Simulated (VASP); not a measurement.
Here is a VASP 6.6.1 calculation.

The input INCAR:

```
SYSTEM = Al7Au8
PREC = Accurate
ENCUT = 520
EDIFF = 1E-6
ISMEAR = -1
SIGMA = 0.05
LREAL = Auto
LASPH = .True.
NELM = 60
ALGO = Normal
ISIF = 2
LWAVE = .False.
LCHARG = .False.
GGA = PE
NBANDS = 68
```

The input KPOINTS:

```
Automatic mesh
0
Gamma
  2 2 2
  0 0 0
```

Contents of POSCAR:

```
Al7Au8
1.0
    6.3368230000      0.0000000000      0.0000000000
    0.0000000000      6.5916900000      0.0000000000
   -0.3430700000      0.0000000000      6.2537480000
Al Au
7 8
Direct
    0.3095232393      0.1196602085      0.9098375886
    0.7016557740      0.3808293473      0.0829931107
    0.8205927242      0.1476272398      0.5550495479
    0.1725856584      0.3650029052      0.4424134135
    0.6746640420      0.8638329472      0.0882665883
    0.8057377808      0.6243583967      0.5406351519
    0.1999875324      0.7962967008      0.5248100819
    0.4735634219      0.1247291666      0.3026513061
    0.5110238313      0.3959445908      0.7054553525
    0.0074652086      0.1001958527      0.2027099589
    1.0191956355      0.3988235187      0.8190525106
    0.4673990941      0.6154632575      0.2892043299
    0.5416728181      0.8847055914      0.6978277666
    0.0156905482      0.6432791894      0.1930603855
    0.9828520327      0.8836055700      0.8183850708
```

Potentials or basis: VASP PAW PBE potentials, release 64 (Al, Au).

Command:

```sh
$ cat potpaw_PBE.64/Al/POTCAR potpaw_PBE.64/Au/POTCAR > POTCAR
$ mpirun -np 1 vasp_std > vasp.out
```

(1) Estimate the largest force.

(2) Estimate the band gap on the k mesh.

## Answers

(1) 0.752 eV/Å.

(2) none (metal or under the smearing width).

Caveat: the k mesh is coarse (spacing up to 0.50 Å⁻¹), so the values aren't converged.

Time and hardware: the PBE single point behind this (15 atoms in its input) took 1.9 min on one MPI rank of AMD EPYC 9R45 (Zen 5). The host was shared, so the time is rough.
